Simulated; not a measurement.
Crystal: NaCo2O4.

```
Co Na O
1.0
     2.98499    0.00000    0.00000
     0.32744    5.08234    0.00000
     0.26539    1.95106    5.60429
Co Na O
2 1 4
Direct
  0.99557 0.98832 0.02074
  0.51347 0.50607 0.98141
  0.00159 0.15600 0.49803
  0.50902 0.89985 0.82120
  0.94603 0.40384 0.80559
  0.50220 0.11837 0.18626
  0.06861 0.58506 0.17777
```

The cell comes from a database or a generator and needn't be the stable form of this composition.

```yaml
Program: an electronic-structure code
Task: single point
Functional: PBE
Potentials_or_basis: built-in PAW
Cutoff: "420 eV (not typed: the program's choice for these potentials)"
k_mesh: 9 × 6 × 5
Occupations: fermi-dirac, width 0.05 eV
Spin: collinear spin, ferromagnetic start
Starting_moments: "[2.0, 2.0, 0.0, 0.0, 0.0, 0.0, 0.0] μB"
```

On this cell: pressure -12.9 GPa; largest force 1.923 eV/Å; net moment 0.99 μB per cell; site moments Co +0.19, +0.56; Na +0.00; O +0.02, +0.07, +0.04 μB; band gap on the k mesh none (metal or under the smearing width).

The same run follows on a disturbed copy (atoms moved at random, drawn with an rms of 0.05 Å):

```
Co Na O
1.0
     2.98499    0.00000    0.00000
     0.32744    5.08234    0.00000
     0.26539    1.95106    5.60429
Co Na O
2 1 4
Direct
  0.99314 0.98824 0.01482
  0.51991 0.50548 0.98847
  0.99539 0.15471 0.49476
  0.50359 0.89936 0.83068
  0.94702 0.41121 0.80944
  0.51683 0.12035 0.18532
  0.05482 0.58229 0.18165
```

Task: What does the disturbed cell give?

Result: The energy (extrapolated to zero smearing) moves by -12.4 meV/atom; pressure -11.8 GPa; largest force 2.052 eV/Å; net moment 0.99 μB per cell; site moments Co +0.18, +0.56; Na +0.00; O +0.03, +0.07, +0.02 μB; band gap on the k mesh none (metal or under the smearing width).

Forces in eV/Å, atoms in the order of the input:
```
Co   0.404  0.773 -0.415
Co  -0.794  0.004  0.828
Na  -0.013  0.008  0.069
O    0.170  0.323  0.953
O    1.579 -0.949  0.904
O   -0.464 -0.890 -1.047
O   -0.882  0.731 -1.291
```

Stress tensor (GPa, compression positive):
```
-12.69  -4.70  -6.06
 -4.70 -14.06   0.83
 -6.06   0.83  -8.76
```

Caveats: semilocal functionals often make such compounds metallic where correlation or magnetic order opens a gap, which also shifts bond lengths; forces of over 1 eV/Å show positions far from the minimum, so gaps and moduli don't describe the material at rest (some runs).

Of two timed runs behind this (PBE single point; inputs of 7 atoms), the shorter took 43 s of wall time and the longer 54 s, on 4 threads of AMD EPYC 9R14 (Zen 4). Launch command: `dft run input.yaml --threads 4 --pin off --max-ram 10240MiB --backend cpu --events-out ev --progress --plain --runs-dir out`. The hosts were shared, and the program was a development build.
